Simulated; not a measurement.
**Notes on LuHg**

```
Hg Lu
1.0
     3.65668    0.00000    0.00000
     0.00000    3.65668    0.00000
     0.00000    0.00000    3.65668
Hg Lu
1 1
Cartesian
  0.0000 0.0000 0.0000
  1.8283 1.8283 1.8283
```

Single point with PBE, no spin polarisation. Cutoff 420 eV, PAW datasets, 9×9×9 Γ-centred k mesh, fermi-dirac filling (width 0.0177 eV).

- Contacts: Hg–Lu at 3.17 Å: least valence density 0.17 e/Å³ and ELF 0.15 there. Hg–Hg at 3.66 Å: least valence density 0.12 e/Å³ and ELF 0.26 there. Lu–Lu at 3.66 Å: least valence density 0.09 e/Å³ and ELF 0.15 there. These are pseudo-fields; inside the PAW spheres they differ from the all-electron ones.
- Stress: The pressure is -0.2 GPa (compression positive), so with the atoms held at these fractions the cell is close to zero pressure.
- Electronic structure: It is a metal, with about 1.4 states/eV a cell as the mean within 0.25 eV of the Fermi level, mostly Lu d (76 %).
- Charges: Bader charges in e: Lu +1.47, Hg -1.47. In the mean Lu gives up most and Hg takes most.

Origin: a database entry at a rescaled volume.

Timing: the run behind this (2 atoms in its input) needed 13 s (wall time) on one thread (processor not recorded). The program was a development build.
